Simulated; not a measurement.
# Relaxing LiC12

Method: DFT PBE, scalar-relativistic, plane waves, PAW. Cutoff 420 eV, Γ-centred k mesh, Gaussian smearing, no spin polarisation in the final step.

The start is a database structure of LiC12, space group P6/mmm (No. 191).

```xyz
13
Lattice="4.2791 0.0000 0.0000 -2.1396 3.7058 0.0000 0.0000 0.0000 7.0270" Properties=species:S:1:pos:R:3 pbc="T T T"
Li    0.0000    0.0000    0.0000
C     1.4267    2.4711    5.1685
C     1.4257    0.0000    5.1685
C    -0.7129    1.2347    5.1685
C     0.7129    1.2347    5.1685
C     2.8534    0.0000    5.1685
C    -1.4267    2.4711    5.1685
C     0.7129    1.2347    1.8584
C     2.8534    0.0000    1.8584
C    -1.4267    2.4711    1.8584
C     1.4267    2.4711    1.8584
C     1.4257    0.0000    1.8584
C    -0.7129    1.2347    1.8584
```

Steps on the 12×12×6 mesh (13 atoms). 7 of 14 steps are shown, and the free energy counts from the last. Trial steps that were taken back and renewals of the plane-wave basis can be among the rows.

```tsv
step	ΔF (meV/atom)	V (Å³/atom)	P (GPa)	largest force component (eV/Å)
1	6.6	8.57	4.02	0.022
2	3.9	9.03	1.18	0.029
5	1.0	9.08	0.40	0.003
7	1.4	9.36	-0.03	0.003
8	0.1	9.36	0.04	0.003
12	0.1	9.52	0.00	0.001
14	0.0	9.54	0.01	0.000
```

A final relaxation ran on a 12×12×6 mesh. The relaxed crystal, P6/mmm (No. 191):

```cif
data_structure
_symmetry_space_group_name_H-M 'P6/mmm'
_symmetry_Int_Tables_number 191
_cell_length_a 4.2977
_cell_length_b 4.2977
_cell_length_c 7.7535
_cell_angle_alpha 90.000
_cell_angle_beta 90.000
_cell_angle_gamma 120.000
_cell_volume 124.02
loop_
_atom_site_label
_atom_site_type_symbol
_atom_site_symmetry_multiplicity
_atom_site_Wyckoff_symbol
_atom_site_fract_x
_atom_site_fract_y
_atom_site_fract_z
_atom_site_occupancy
Li1 Li 1 a 0.00000 0.00000 0.00000 1
C1 C 12 n 0.66674 0.66674 0.75424 1
```

```json
{
 "Volume per atom": "9.5 Å³",
 "Density": "2.0 g/cm³",
 "Energy over the elements": "-0.01 eV/atom",
 "Gap on the 12×12×6 mesh": "0 eV (a metal)"
}
```

The zero of energy is the elements' standard structures at the same level; no fitted shifts are applied.

The final run used a 12×12×6 mesh on its 13-atom cell and 0.10 eV smearing. The k mesh leaves about 4 meV/atom of noise in metals. Weakly bound directions are ill-defined at this level, which has no dispersion term.

A structure relaxed within its symmetry needn't be a true minimum.

Cost: 3 runs of about 7.5 core-minutes in all, on Arm Neoverse V1 (shared hosts).